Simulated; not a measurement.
# SrC2 (I4/mmm): notebook

The runs below take SrC2 through band structure, with PBEsol.

Program: an electronic-structure code. These are calculated values, not measurements. Logs are shortened: lines on timing, memory, paths and dates and some standing lists are left out, and cuts for length are marked.

### Step 1. The structure

It takes space group I4/mmm (No. 139, tetragonal). Conventional cell: a = 4.114 Å, b = 4.114 Å, c = 6.766 Å, α = 90.00°, β = 90.00°, γ = 90.00°. Around Sr (site symmetry 4/mmm) lie 10 C at 2.79 to 2.97 Å. Around C (site symmetry 4mm) lie 1 C at 1.19 Å.

### Step 2. Band structure, PBEsol

Contents of input.yaml:

```yaml
crystal:
  lattice:
    - [-2.05715, 2.05715, 3.383]
    - [2.05715, -2.05715, 3.383]
    - [2.05715, 2.05715, -3.383]
  atoms:
    - { symbol: Sr, position: [0.0, 0.0, 0.0] }
    - { symbol: C, position: [0.588, 0.588, 0.0] }
    - { symbol: C, position: [0.412, 0.412, 0.0] }
hamiltonian:
  xc: pbesol
  pseudopotentials: { kind: paw }
kpoints:
  mp_grid: { grid: [9, 9, 9] }
  band_path:
    path:
      - [[0.0, 0.0, 0.0], [0.0, 0.0, 0.5], [-0.1848834041, 0.1848834041, 0.5], [-0.3424417021, 0.3424417021, 0.3424417021], [0.0, 0.0, 0.0], [0.5, 0.5, -0.5], [0.3424417021, 0.6575582979, -0.3424417021], [0.0, 0.5, 0.0], [0.25, 0.25, 0.25], [0.5, 0.5, -0.1848834041], [0.5, 0.5, -0.5]]
      - [[0.0, 0.0, 0.5], [0.25, 0.25, 0.25]]
    npoints: 14
scf:
  occupations: { method: fermi_dirac, width: 0.05 }
  n_extra_bands: 7
output:
  forces: true
  stress: true
  eigenvalues: true
  fatbands: true
  write_density: true
  write_potential: true
  elf: true
  volumetric_format: npy
```

Potentials or basis: built-in PAW.

Started as:

```sh
$ dft run input.yaml --threads 2 --pin off --max-ram 5632MiB --backend cpu --events-out ev --progress --plain --runs-dir out
```

Log:

```text
Warning: RAYON_NUM_THREADS=2 ignored (pool sized by the plan → 2); use --threads N
scf.n_extra_bands = 7 over 9 filled bands (N_el = 18.0): the run solves 16 bands
Engine: dft, x86_64-unknown-linux-gnu
Pseudopotentials: kind: paw
Pseudopotential: Sr, paw, valence charge 10, recommended cutoff 420 eV (normal), Sr.paw
Pseudopotential: C, paw, valence charge 4, recommended cutoff 420 eV (normal), C.paw
Functional definition: PBEsol
  exchange = pbesol_x
  correlation = pbesol_c
Crystal: 3 atoms, lattice volume = 57.266 Å³
Basis set: ecut = 420 eV, 1143 PW (Γ), exchange–correlation on 60×60×60 points (8 copies of the dense FFT grid, shifted against one another)
Bands: 16, of which v1, the nominal top of the filled ones, is band 9 counted from 1 (8 counted from 0)
Symmetry: 16 space group operations
Space group: I4/mmm (ITA 139), of the structure as read, at distance tolerance 3.9e-5 Å
k-points: 75 of 729
Non-local potential: Sr, projectors of the file, l = 0: 3, l = 1: 2, l = 2: 2
Non-local potential: C, projectors of the file, l = 0: 2, l = 1: 2, l = 2: 1
PAW form: soft (Blöchl's): semilocal exchange-correlation on the pseudo side does not see the compensation charge
PAW frozen core: Sr, regenerated for the run's functional, and the local potential with it (the file was generated under x = pbe(κ = 0.804, μ = 0.2195149727645171), c = pbe(β = 0.06672455060314922))
PAW frozen core: C, regenerated for the run's functional, and the local potential with it (the file was generated under x = pbe(κ = 0.804, μ = 0.2195149727645171), c = pbe(β = 0.06672455060314922))
PAW one-centre angular grid: Sr, 110 points (default); XC on 64 Gauss nodes
PAW one-centre angular grid: C, 110 points (default); XC on 64 Gauss nodes
Initial density: superposition of atomic densities (neutral atoms: chi_scale 0, normalization atom), corrected by the library's trained network
Initial wavefunctions: pseudopotential atomic-orbital guess
Functional: x = pbesol(κ = 0.804, μ = 0.12345679012345678), c = pbesol(β = 0.046)
SCF iter   1: F=—  HF=-3985.088438 eV  |F-HF|=—  |Δ(HF+E_count)|=         —  Δρ=5.38e-3  dr2=2.05e-2  ethr=1.77e-3  ⟨swp⟩=7.1  Hψ=8441  notcnv=0  defer=15
preconditioner: auto → none  [insulator: Δε(μ)=1.740 eV  Ē_g=15.105 eV  σ=0.050 eV  W_gap=1.00  n_scr=14 (ndim 8)  ℏωp=19.6 eV  f_vac=0.000  D(μ)=0.00/eV (n_scr^D=0)  ε∞_Penn≈2.7]
SCF iter   2: F=—  HF=-3985.084400 eV  |F-HF|=—  |Δ(HF+E_count)|=   4.04e-3  Δρ=2.15e-3  dr2=3.88e-3  ethr=1.14e-4  ⟨swp⟩=2.3  Hψ=2295  notcnv=0  defer=126
SCF iter   3: F=—  HF=-3985.084044 eV  |F-HF|=—  |Δ(HF+E_count)|=   3.56e-4  Δρ=5.27e-4  dr2=2.11e-4  ethr=2.16e-5  ⟨swp⟩=2.0  Hψ=1495  notcnv=0  defer=126
SCF iter   4: F=—  HF=-3985.083984 eV  |F-HF|=—  |Δ(HF+E_count)|=   6.00e-5  Δρ=8.64e-5  dr2=1.85e-6  ethr=1.17e-6  ⟨swp⟩=2.0  Hψ=1341  notcnv=0  defer=126
SCF iter   5: F=—  HF=-3985.083987 eV  |F-HF|=—  |Δ(HF+E_count)|=   3.12e-6  Δρ=1.43e-5  dr2=5.02e-8  ethr=1.03e-8  ⟨swp⟩=2.0  Hψ=1661  notcnv=0  defer=129
SCF iter   6: F=-3985.083987 eV  HF=-3985.083987 eV  |F-HF|=8.74e-9  |Δ(HF+E_count)|=   9.35e-8  Δρ=4.09e-6  dr2=1.26e-8  ethr=2.79e-10  ⟨swp⟩=13.1  Hψ=9124  notcnv=0
SCF 1 converged in 6 iterations: F = -3985.083987 eV  dr2 = 1.26e-8
NSCF: frozen V_eff on 156 k-points
SCF converged after 6 iterations
Free energy (F): -3985.083987 eV
Harris-Foulkes:  -3985.083987 eV  (|F-HF|=8.74e-9)
Internal energy: -3985.083987 eV  (E = F + TS)
E sigma→0 (E₀):  -3985.083987 eV
Fermi energy:    5.527456 eV
--- Per-component energies (eV) ---
  E_band       = -114.425364
  E_kinetic    = 420.620438
  E_local      = -924.035038  (includes V_loc(G=0)·N_el)
  E_nonlocal   = 261.153557
  E_hartree    = 230.460274
  E_xc         = -265.668014
  E_vxc        = -278.125461  (∫ρ·V_xc dr)
  E_paw        = -2834.997372  (= ΣΔE_a)
  E_vpaw       = -54.961942  (= ΣTr[D̂ρ^β])
  E_aug_tail   = 0.000013  (compensation charges beyond the density's cutoff)
  E_ewald      = -872.794393
  E_core_change = 0.176548  (= ΣΔE_core)
  E_smearing   = -0.000000  (= −TS)
  E_closure    = -0.000000  (closes the sum)
  Σ components = -3985.083987   (vs F -3985.083987, Δ=0.00e0)
--- Forces (eV/Å), atoms counted from 1 ---
  atom   1  Sr     0.00000000    -0.00000000     0.00000000
  atom   2  C     -0.00000000     0.00000000     6.61942623
  atom   3  C      0.00000000    -0.00000000    -6.61942623
  max |Σ_I F_I| component: 2.66e-15 eV/Å
--- Stress (GPa, compression-positive) ---
       -2.189287      -0.000000       0.000000
       -0.000000      -2.189287      -0.000000
        0.000000      -0.000000      19.417606
  P = ⅓ Tr σ = 5.0130 GPa (50.130 kbar)
--- Band table (eV; the first three rows and the last of 75) ---
  k-point 0: bands = ["-28.5571", "-10.5620", "-10.5620", "-10.4461", "-8.0726", "2.4014", "2.5700", "3.4681", "3.4681", "8.3212", "8.3212", "9.1331", "9.9085", "11.2482", "13.9207", "14.4536"]
  k-point 1: bands = ["-28.5542", "-10.6347", "-10.5793", "-10.4534", "-7.9639", "2.2965", "2.4757", "3.3542", "3.4009", "7.9832", "8.7910", "9.5566", "10.2894", "11.7523", "13.8860", "14.4567"]
  k-point 2: bands = ["-28.5468", "-10.7549", "-10.6228", "-10.4723", "-7.8054", "2.0774", "2.2981", "3.2767", "3.3951", "7.3118", "10.0307", "10.6671", "10.8806", "12.9787", "13.0664", "13.8637"]
  k-point 74: bands = ["-28.5436", "-10.6574", "-10.6506", "-10.6072", "-7.8998", "1.2483", "2.9694", "3.0832", "4.5146", "8.1160", "10.7762", "11.8038", "12.0304", "12.0882", "12.5406", "12.8424"]
```

Wall time 2.8 s (2 threads of Intel Xeon Platinum 8488C (Sapphire Rapids), shared host); peak memory 0.43 GiB.

What came out:

```yaml
Free_energy: -3985.0840 eV
Pressure: 5.0 GPa
Largest_force: 6.619 eV/Å
Band_gap_on_the_k_mesh: 1.85 eV, indirect (least direct gap 2.62 eV)
Band_gap_along_the_path: 1.80 eV, indirect (least direct gap 2.55 eV)
```

Forces on the atoms (eV/Å):
```
Sr   0.000  0.000  0.000
C    0.000  0.000  6.619
C    0.000  0.000 -6.619
```

Levels at the corners of the path, in eV from the valence-band top:
```csv
point,band 6,band 7,band 8,band 9,band 10,band 11,band 12,band 13
Γ,-2.16,-1.99,-1.09,-1.09,3.76,3.76,4.57,5.35
X,-2.44,-2.04,-1.39,-0.75,1.80,6.42,7.35,8.48
Y,-2.85,-1.98,-1.93,-0.44,3.27,6.33,6.70,7.42
S,-3.12,-2.32,-1.74,-0.29,5.01,5.69,6.76,7.71
Γ,-2.16,-1.99,-1.09,-1.09,3.76,3.76,4.57,5.35
Z,-3.34,-1.42,-1.42,-0.02,3.31,5.95,7.33,7.44
S1,-3.12,-2.32,-1.74,-0.29,5.01,5.69,6.76,7.71
N,-3.51,-2.21,-1.84,-0.29,5.15,6.31,6.40,7.03
P,-2.91,-1.81,-1.81,-0.10,3.57,3.57,7.70,8.34
Y1,-2.85,-1.98,-1.93,-0.44,3.27,6.33,6.70,7.42
Z,-3.34,-1.42,-1.42,-0.02,3.31,5.95,7.33,7.44
X,-2.44,-2.04,-1.39,-0.75,1.80,6.42,7.35,8.48
P,-2.91,-1.81,-1.81,-0.10,3.57,3.57,7.70,8.34
```

Caveat: the k mesh misses the band edges, so the gap on the mesh is wider than the one along the path; the PAW data sets come from PBE, with cores solved anew for the run's functional, which leaves a small shift of forces and pressure; forces of over 1 eV/Å show positions far from the minimum, so gaps and moduli don't describe the material at rest.

### Step 3. Band structure, PBEsol, spin-orbit coupling, no magnetisation

input.yaml: that of step 2 with these lines changed.

```diff
@@ -11,3 +11,6 @@
   xc: pbesol
-  pseudopotentials: { kind: paw }
+  pseudopotentials: { kind: paw_fr }
+magnetization:
+  noncollinear: true
+  spin_orbit: true
 kpoints:
@@ -26,3 +29,3 @@
   eigenvalues: true
-  fatbands: true
+  fatbands: false
   write_density: true
```

Potentials or basis: built-in PAW.

Started as:

```sh
$ dft run input.yaml --threads 2 --pin off --max-ram 5632MiB --backend cpu --events-out ev --progress --plain --runs-dir out
```

Log:

```text
Warning: RAYON_NUM_THREADS=2 ignored (pool sized by the plan → 2); use --threads N
scf.n_extra_bands = 7 over 18 filled bands (N_el = 18.0): the run solves 25 bands
Engine: dft, x86_64-unknown-linux-gnu
Pseudopotentials: kind: paw_fr
Pseudopotential: Sr, paw_fr, valence charge 10, recommended cutoff 420 eV (normal), Sr.paw#standard-fr
Pseudopotential: C, paw_fr, valence charge 4, recommended cutoff 420 eV (normal), C.paw#standard-fr
Functional definition: PBEsol
  exchange = pbesol_x
  correlation = pbesol_c
non-collinear run that drives no moment, with spin-orbit: no starting moment large enough to seed its density (crystal.atoms[].spin), no starting occupations that ask for one, no magnetisation constraint and no magnetic field, so the semilocal B_xc is pinned to zero
Crystal: 3 atoms, lattice volume = 57.266 Å³
Basis set: ecut = 420 eV, 1143 PW (Γ), exchange–correlation on 60×60×60 points (8 copies of the dense FFT grid, shifted against one another)
Bands: 25, of which v1, the nominal top of the filled ones, is band 18 counted from 1 (17 counted from 0)
Symmetry: 16 space group operations + 16 with time reversal
Magnetic group: BNS 139.532 (UNI 1192), of the structure as read, at distance tolerance 3.9e-5 Å
k-points: 75 of 729
Projection manifold: j_resolved (fully-relativistic pseudo-atomic orbitals)
Non-local potential: Sr, projectors of the file, l = 0: 3, l = 1: 4, l = 2: 4
Non-local potential: C, projectors of the file, l = 0: 2, l = 1: 4, l = 2: 2
PAW form: soft (Blöchl's): semilocal exchange-correlation on the pseudo side does not see the compensation charge
PAW frozen core: Sr, regenerated for the run's functional, and the local potential with it (the file was generated under x = pbe(κ = 0.804, μ = 0.2195149727645171), c = pbe(β = 0.06672455060314922))
PAW frozen core: C, regenerated for the run's functional, and the local potential with it (the file was generated under x = pbe(κ = 0.804, μ = 0.2195149727645171), c = pbe(β = 0.06672455060314922))
PAW one-centre angular grid: Sr, 110 points (default); XC on 64 Gauss nodes
PAW one-centre angular grid: C, 110 points (default); XC on 64 Gauss nodes
Initial density: superposition of atomic densities (chi_scale 0.1, normalization cell, long waves kept (reshape's long-wave potential 0.00 eV rms))
Initial wavefunctions: pseudopotential atomic-orbital guess
Functional: x = pbesol(κ = 0.804, μ = 0.12345679012345678), c = pbesol(β = 0.046)
SCF iter   1: F=—  HF=-3987.051266 eV  |F-HF|=—  |Δ(HF+E_count)|=         —  Δρ=8.93e-2  dr2=4.32e0  dr2_m=0.00e0 (ungated)  ethr=3.10e-3  |M|=0.00e0 ∫|m|=0.00e0 μB  |m|>n=0.0e0 m-floor=0.0e0 τ_xc=0.0e0  β_m=0.30  ⟨swp⟩=11.2  Hψ=13867  notcnv=0  defer=2
preconditioner: auto → none  [insulator: Δε(μ)=3.128 eV  Ē_g=14.474 eV  σ=0.050 eV  W_gap=1.00  n_scr=14 (ndim 8)  ℏωp=19.6 eV  f_vac=0.000  D(μ)=0.00/eV (n_scr^D=0)  ε∞_Penn≈2.8]
[... 6 lines left out ...]
SCF 1 converged in 7 iterations: F = -3985.683183 eV  dr2 = 1.68e-8
NSCF: frozen V_eff on 156 k-points
SCF converged after 7 iterations
Magnetization: |M| = 0.0000 μB,  M = (+0.0000, +0.0000, +0.0000) μB
Absolute magnetization: 0.0000 μB (∫|m|)
  site 0: m = (+0.0000, +0.0000, +0.0000) μB, |m| = 0.0000 μB  (R = 1.15 Å)
  site 1: m = (+0.0000, +0.0000, +0.0000) μB, |m| = 0.0000 μB  (R = 0.49 Å)
  site 2: m = (+0.0000, +0.0000, +0.0000) μB, |m| = 0.0000 μB  (R = 0.49 Å)
Free energy (F): -3985.683183 eV
Harris-Foulkes:  -3985.683183 eV  (|F-HF|=6.36e-9)
Internal energy: -3985.683183 eV  (E = F + TS)
E sigma→0 (E₀):  -3985.683183 eV
Fermi energy:    5.527475 eV
--- Per-component energies (eV) ---
  E_band       = -114.492669
  E_kinetic    = 420.606508
  E_local      = -924.109812  (includes V_loc(G=0)·N_el)
  E_nonlocal   = 261.194569
  E_hartree    = 230.474906
  E_xc         = -265.623443
  E_vxc        = -278.097736  (∫ρ·V_xc dr)
  E_paw        = -2835.608598  (= ΣΔE_a)
  E_vpaw       = -55.035488  (= ΣTr[D̂ρ^β])
  E_aug_tail   = 0.000013  (compensation charges beyond the density's cutoff)
  E_ewald      = -872.794393
  E_core_change = 0.177067  (= ΣΔE_core)
  E_smearing   = -0.000000  (= −TS)
  E_closure    = 0.000000  (closes the sum)
  Σ components = -3985.683183   (vs F -3985.683183, Δ=0.00e0)
--- Forces (eV/Å), atoms counted from 1 ---
  atom   1  Sr     0.00000000     0.00000000     0.00000000
  atom   2  C     -0.00000000     0.00000000     6.62050664
  atom   3  C      0.00000000     0.00000000    -6.62050664
  max |Σ_I F_I| component: 1.78e-15 eV/Å
--- Stress (GPa, compression-positive) ---
       -2.190406      -0.000000       0.000000
       -0.000000      -2.190406      -0.000000
        0.000000       0.000000      19.417035
  P = ⅓ Tr σ = 5.0121 GPa (50.121 kbar)
--- Band table (eV; the first three rows and the last of 75) ---
  k-point 0: bands = ["-28.5474", "-28.5474", "-11.3115", "-11.3115", "-10.1902", "-10.1902", "-10.1103", "-10.1103", "-8.0728", "-8.0728", "2.4014", "2.4014", "2.5698", "2.5698", "3.4564", "3.4564", "3.4792", "3.4792", "8.3158", "8.3158", "8.3270", "8.3270", "9.1337", "9.1337", "9.9094"]
  k-point 1: bands = ["-28.5445", "-28.5445", "-11.3378", "-11.3378", "-10.2460", "-10.2460", "-10.1287", "-10.1287", "-7.9609", "-7.9609", "2.2965", "2.2965", "2.4756", "2.4756", "3.3525", "3.3525", "3.4021", "3.4021", "7.9833", "7.9833", "8.7912", "8.7912", "9.5573", "9.5573", "10.2902"]
  k-point 2: bands = ["-28.5370", "-28.5370", "-11.3926", "-11.3926", "-10.3438", "-10.3438", "-10.1619", "-10.1619", "-7.7995", "-7.7995", "2.0773", "2.0773", "2.2980", "2.2980", "3.2764", "3.2764", "3.3951", "3.3951", "7.3119", "7.3119", "10.0305", "10.0305", "10.6676", "10.6676", "10.8819"]
  k-point 74: bands = ["-28.5339", "-28.5339", "-11.4056", "-11.4056", "-10.2964", "-10.2964", "-10.2577", "-10.2577", "-7.8986", "-7.8986", "1.2482", "1.2482", "2.9670", "2.9670", "3.0857", "3.0857", "4.5145", "4.5145", "8.1164", "8.1164", "10.7769", "10.7769", "11.8033", "11.8033", "12.0297"]
```

Run time: 17 s. Hardware: 2 threads of Intel Xeon Platinum 8488C (Sapphire Rapids), shared host; peak memory 0.6 GiB.

What came out:

```yaml
Free_energy: -3985.6832 eV
Pressure: 5.0 GPa
Largest_force: 6.621 eV/Å
Band_gap_on_the_k_mesh: 1.85 eV, indirect (least direct gap 2.62 eV)
Band_gap_along_the_path: 1.80 eV, indirect (least direct gap 2.55 eV)
```

Forces in eV/Å, atoms in the order of the input:
```
Sr   0.000  0.000  0.000
C    0.000  0.000  6.621
C    0.000  0.000 -6.621
```

Levels at the corners of the path, in eV from the valence-band top:
```tsv
point	band 14	band 15	band 16	band 17	band 18	band 19	band 20	band 21	band 22	band 23
Γ	-1.99	-1.11	-1.11	-1.08	-1.08	3.75	3.75	3.76	3.76	4.57
X	-2.04	-1.39	-1.39	-0.75	-0.75	1.80	1.80	6.42	6.42	7.35
Y	-1.98	-1.93	-1.93	-0.44	-0.44	3.27	3.27	6.33	6.33	6.70
S	-2.32	-1.74	-1.74	-0.29	-0.29	5.01	5.01	5.69	5.69	6.76
Γ	-1.99	-1.11	-1.11	-1.08	-1.08	3.75	3.75	3.76	3.76	4.57
Z	-1.44	-1.40	-1.40	-0.02	-0.02	3.31	3.31	5.95	5.95	7.33
S1	-2.32	-1.74	-1.74	-0.29	-0.29	5.01	5.01	5.69	5.69	6.76
N	-2.21	-1.84	-1.84	-0.29	-0.29	5.15	5.15	6.31	6.31	6.40
P	-1.84	-1.78	-1.78	-0.10	-0.10	3.57	3.57	3.57	3.57	7.70
Y1	-1.98	-1.93	-1.93	-0.44	-0.44	3.27	3.27	6.33	6.33	6.70
Z	-1.44	-1.40	-1.40	-0.02	-0.02	3.31	3.31	5.95	5.95	7.33
X	-2.04	-1.39	-1.39	-0.75	-0.75	1.80	1.80	6.42	6.42	7.35
P	-1.84	-1.78	-1.78	-0.10	-0.10	3.57	3.57	3.57	3.57	7.70
```

Caveat: the k mesh misses the band edges, so the gap on the mesh is wider than the one along the path; the PAW data sets come from PBE, with cores solved anew for the run's functional, which leaves a small shift of forces and pressure; forces of over 1 eV/Å show positions far from the minimum, so gaps and moduli don't describe the material at rest.
